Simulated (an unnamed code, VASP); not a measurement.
# Al35PtN35 (V_N-Pt_Al) in two plane-wave programs, part 2 of 2

One calculation is typed for both programs; each brings its own data sets. How far apart do they land? The cell is taken from a series of runs on this material, whose earlier steps may have relaxed, scaled, displaced or heated it; both programs get it as it stands.

VASP 6.6.1 and the unnamed code.

So far: Set-up; VASP: single point, r2SCAN.

## 3. The unnamed code: single point, r2SCAN

Level of this step: the unnamed code beside VASP: Kohn-Sham DFT, plane waves, r2SCAN (unnamed code).

The unnamed code runs on its PAW soft_1 files.

The same cell, functional, mesh and smearing now go to the unnamed code.

Input file input.yaml:

```yaml
crystal:
  checkpoint: "../qm1_M1.relax.run"
  host: checkpoint
basis:
  ecutwfc: 500
  xc_grid: 2
hamiltonian:
  xc: r2scan
  pseudopotentials: { kind: paw, paw: { folder: soft_1 } }
kpoints:
  mp_grid: { grid: [2, 2, 2], shift: [0.5, 0.5, 0.5] }
scf:
  occupations: { method: fermi_dirac, width: 0.01 }
  max_iter: 60
output:
  forces: true
  eigenvalues: true
  charged_corrections: { defect_position: [0.666667, 0.5, 0.47] }
checkpoint:
  read: "../qm1_M1.relax.run"
  write: "../qm1_M1.point_neutral.run"
  compress: false
  write_wavefunctions: false
  write_every: 100000
```

Started as:

```bash
dft run input.yaml --threads 4 --pin off --max-ram 15073MiB --backend cpu --events-out ev --progress --plain --runs-dir out
```

Numbers of over 12 decimals in the logs are rounded to 6 here.

The program printed:

```text
Warning: checkpoint.read: spin treatment differs: saved collinear, current unpolarized; the saved charge density seeds this run and the saved magnetisation is not carried: this deck is unpolarised; the saved density holds an absolute magnetisation of 1.2e0 μB; saved orbitals and DFT+U occupations are not carried; the saved kinetic-energy density and PAW projector densities are carried summed over spin
checkpoint.read: the saved state was converged at a total charge of -1 e, and this run's is 0 e: a saved density that it takes is scaled to its electron count
crystal.checkpoint: the structure is that of <dir>, a `relax` run, at its step 11: its result, under r2scan at a charge of -1 e; 71 atoms read, 0 with a starting moment; this deck's charge is 0 e; crystal.structure_sha256 for this input is
Engine: dft, aarch64-unknown-linux-gnu
Pseudopotentials: kind: paw
Pseudopotential: Al, paw, valence charge 3, recommended cutoff 500 eV (meta_gga), soft_1/Al.paw
Pseudopotential: N, paw, valence charge 5, recommended cutoff 500 eV (meta_gga), soft_1/N.paw
Pseudopotential: Pt, paw, valence charge 18, recommended cutoff 500 eV (meta_gga), soft_1/Pt.paw
Functional definition: r2SCAN
  parameter k0 = 0.174
  parameter k1 = 0.065
  parameter a1 = 4.9479
  exchange = r2scan_x(k0 = k0, k1 = k1, a1 = a1)
  correlation = r2scan_c
Crystal: 71 atoms, lattice volume = 748.907 Å³
Basis set: ecut = 500 eV, 18913 PW (Γ), exchange–correlation on 144×144×150 points (8 copies of the dense FFT grid, shifted against one another)
Bands: 220, of which v1, the nominal top of the filled ones, is band 149 counted from 1 (148 counted from 0)
Symmetry: 1 space group operations
Space group: P1 (ITA 1), of the structure as read, at distance tolerance 9.1e-5 Å
k-points: 4 of 8 (time reversal used)
Non-local potential: Al, projectors of the file, l = 0: 2, l = 1: 2, l = 2: 1
Non-local potential: N, projectors of the file, l = 0: 2, l = 1: 2, l = 2: 1
Non-local potential: Pt, projectors of the file, l = 0: 3, l = 1: 2, l = 2: 2, l = 3: 1
PAW form: soft (Blöchl's): semilocal exchange-correlation on the pseudo side does not see the compensation charge
PAW frozen core: Al, regenerated for the run's functional (the file was generated under x = pbe(κ = 0.804, μ = 0.219515), c = pbe(β = 0.066725))
PAW frozen core: N, regenerated for the run's functional (the file was generated under x = pbe(κ = 0.804, μ = 0.219515), c = pbe(β = 0.066725))
PAW frozen core: Pt, regenerated for the run's functional (the file was generated under x = pbe(κ = 0.804, μ = 0.219515), c = pbe(β = 0.066725))
PAW one-centre angular grid: Al, 302 points (default); XC on 160 Gauss nodes
PAW one-centre angular grid: N, 302 points (default); XC on 160 Gauss nodes
PAW one-centre angular grid: Pt, 590 points (default); XC on 160 Gauss nodes
Initial density: read from a saved state, or passed on in memory by an earlier SCF of this step, an earlier step, the calling program or the single point that the run made first
Initial wavefunctions: pseudopotential atomic-orbital guess
Functional: x = r2scan, c = r2scan; τ floored in thin density (d = 2e-4 eV/Å³)
iter 1 solved again at ethr=2.99e-4 eV; its pass at ethr=3.10e-3 eV (dr2=8.91e-1 eV) is discarded
SCF iter   1: F=—  HF=-45029.396699 eV  |F-HF|=—  |Δ(HF+E_count)|=         —  Δρ=8.87e-3  dr2=8.78e-1  dr2_τ=2.63e-2  ethr=2.99e-4  ⟨swp⟩=6.0  Hψ=5227  notcnv=0
preconditioner: auto → Resta (q_TF=auto, 2.340 Å⁻¹)  ε∞=3.8  [insulator: Δε(μ)=0.097 eV  Ē_g=13.885 eV  σ=0.010 eV  W_gap=0.98  n_scr=162 (ndim 8)  ℏωp=23.1 eV  f_vac=0.000  D(μ)=1.69/eV (n_scr^D=2)  ε∞_Penn≈3.8]
SCF iter   2: F=—  HF=-45029.208551 eV  |F-HF|=—  |Δ(HF+E_count)|=   1.88e-1  Δρ=4.76e-3  dr2=2.18e-1  dr2_τ=3.07e-2  ethr=2.95e-4  ⟨swp⟩=5.0  Hψ=1909  notcnv=0
SCF iter   3: F=—  HF=-45029.200574 eV  |F-HF|=—  |Δ(HF+E_count)|=   7.98e-3  Δρ=5.26e-3  dr2=2.72e-1  dr2_τ=2.18e-2  ethr=7.32e-5  ⟨swp⟩=2.0  Hψ=1478  notcnv=0  defer=262
SCF iter   4: F=—  HF=-45029.183978 eV  |F-HF|=—  |Δ(HF+E_count)|=   1.66e-2  Δρ=3.15e-3  dr2=9.96e-2  dr2_τ=7.09e-3  ethr=7.32e-5  ⟨swp⟩=2.0  Hψ=1084  notcnv=0  defer=262
SCF iter   5: F=—  HF=-45029.177273 eV  |F-HF|=—  |Δ(HF+E_count)|=   6.70e-3  Δρ=2.05e-3  dr2=4.15e-2  dr2_τ=4.05e-3  ethr=3.34e-5  ⟨swp⟩=2.0  Hψ=645  notcnv=0  defer=74
automatic band count: iteration 5 solves 173 bands in place of 220: the levels show a gap, and the empty bands left out lie too high to hold charge; the band table lists the bands solved (type scf.n_extra_bands for more)
SCF iter   6: F=—  HF=-45029.174938 eV  |F-HF|=—  |Δ(HF+E_count)|=   2.33e-3  Δρ=6.95e-4  dr2=4.56e-3  dr2_τ=6.92e-4  ethr=1.39e-5  ⟨swp⟩=2.0  Hψ=638  notcnv=0  defer=74
[...]
atom  28  N      0.05274151     0.23177731     0.27223447
  atom  29  Al     0.06093694    -0.16694262     0.09734396
  atom  30  Al    -0.02360299    -0.13265294    -0.12983974
  atom  31  N      0.03713992     0.06630779     0.03480452
  atom  32  N      0.10718078     0.30032804    -0.22314019
  atom  33  Al    -0.66574997    -0.34471299    -0.87740864
  atom  34  Al    -0.71012985     0.11298162     0.13821024
  atom  35  N      0.18921604    -0.01756033     0.25164021
  atom  36  Al    -0.51622555    -0.30462418     0.33386961
  atom  37  Al    -0.15378662     0.09431629    -0.11846072
  atom  38  N      0.27539876     0.10651110    -0.03641590
  atom  39  N      0.25716668    -0.02234675    -0.19885553
  atom  40  Al    -0.10711073     0.05964957    -0.18679776
  atom  41  Al    -0.10741192    -0.08209475     0.17639155
  atom  42  N      0.33499227    -0.14548585     0.01507229
  atom  43  N     -0.03009960     0.03777814     0.13738374
  atom  44  Al    -0.08428150     0.06855659     0.08527739
  atom  45  Al    -0.02897253     0.01546354    -0.05832776
  atom  46  N      0.11621674    -0.07051708     0.02507333
  atom  47  N     -0.02626185     0.03409696    -0.07415310
  atom  48  Al     0.10629233     0.03161157    -0.25133906
  atom  49  Al    -0.04751860    -0.47726304     0.28773270
  atom  50  N      0.08917699     0.02843889    -0.06603684
  atom  51  N     -0.07769987     0.18855325     0.23678523
[...]
atom  64  Al     0.08070552     0.33717883    -0.59135512
  atom  65  Al    -0.55087155     0.21979763     0.30002772
  atom  66  N     -0.04433610    -0.41321417     0.16369617
  atom  67  N      0.09406620    -0.08975032     0.21802898
  atom  68  Al     0.04108047     0.65293786     0.09897399
  atom  69  Al    -0.21326219     0.12303447    -0.08249578
  atom  70  N      0.04071567    -0.33516951     0.00771977
  atom  71  N      0.10302063    -0.13793220    -0.14439247
  max |Σ_I F_I| component: 2.95e-2 eV/Å
--- Band table (eV) ---
  k-point 0: bands = [... 145 lower, 6.8123, 6.8720, 7.5438, 7.6875, 7.7757, 12.2679, 12.4241, 12.7063, ... 20 higher]
  k-point 1: bands = [... 145 lower, 6.7934, 6.9005, 7.5495, 7.6870, 7.7766, 12.2299, 12.4691, 12.7067, ... 20 higher]
  k-point 2: bands = [... 145 lower, 6.8581, 6.9024, 7.4496, 7.6242, 7.7594, 12.2759, 12.5162, 12.8605, ... 20 higher]
  k-point 3: bands = [... 145 lower, 6.8586, 6.9132, 7.4485, 7.6310, 7.7592, 12.2555, 12.5537, 12.8705, ... 20 higher]
```

Run time: 62 s. Hardware: 4 threads of Arm Neoverse V2, shared host; peak memory 3.9 GiB.

## 4. Comparison

Known differences besides the potentials themselves: VASP keeps PBE cores, the unnamed code makes them for the functional; the data sets hold 298 valence electrons in the unnamed code (on its PAW soft_1 files) and 290 in VASP; the cutoff is 500 eV in the unnamed code and 580 eV in VASP (PREC = Accurate, projectors in real space). Total energies have different zeros and are not compared.

Both answers:

| quantity | unnamed code | VASP | difference |
| --- | --- | --- | --- |
| gap on the k mesh (eV) | 0.072 | 0.069 | +0.002 |

Forces on 8 of the 71 atoms, those with the largest forces and the largest differences (eV/Å; atoms numbered as in POSCAR):

| atom | unnamed code x, y, z | VASP x, y, z |
| --- | --- | --- |
| Al14 | -0.301, -0.743, 0.223 | -0.297, -0.747, 0.219 |
| Al17 | -0.666, -0.345, -0.877 | -0.655, -0.341, -0.864 |
| Al18 | -0.710, 0.113, 0.138 | -0.715, 0.118, 0.133 |
| Al30 | 0.624, -0.324, 0.095 | 0.620, -0.319, 0.111 |
| Al32 | 0.081, 0.337, -0.591 | 0.078, 0.322, -0.613 |
| N64 | -0.181, -0.091, 1.002 | -0.165, -0.081, 0.991 |
| N66 | -0.309, -0.179, -0.657 | -0.281, -0.160, -0.630 |
| Pt71 | 1.384, 0.816, 0.036 | 1.332, 0.798, 0.034 |

The forces differ by 7.5 meV/Å r.m.s., which is 3.0 % of the r.m.s. force of 0.251 eV/Å (both taken over all components). A gap on the mesh is an upper bound, since the band edges may lie between its points; neither run holds spin-orbit coupling, which can move the band edges of a compound of Pt.

## 5. Outcome

- r.m.s. force difference (single point, r2SCAN): 3.0 % of the r.m.s. force

In words: The r.m.s. force difference is 3.0 % of the r.m.s. force (single point, r2SCAN), at about the 3 % picked in this series as the mark of a large difference. The data sets hold unlike numbers of valence electrons (298 in the unnamed code and 290 in VASP), so part of the differences may come from the potentials. Such differences can come from data sets, numerical settings and the points named under the comparisons, not from the functional's error against experiment.

[Lines on the potential files, build, host, timing and source positions are cut from VASP's logs without a mark.]

[Logs are printed without paths, hosts, clocks, repeated set-up lines and the standing remarks that a program may print on its own settings, such as how far it seeks lower states.]

[Hosts, paths, dates, database ids (printed as entryN), source tags and the programs' standing remarks are cut or masked in the printed files.]

[VASP runs that did not converge can be left out without a line of their own.]
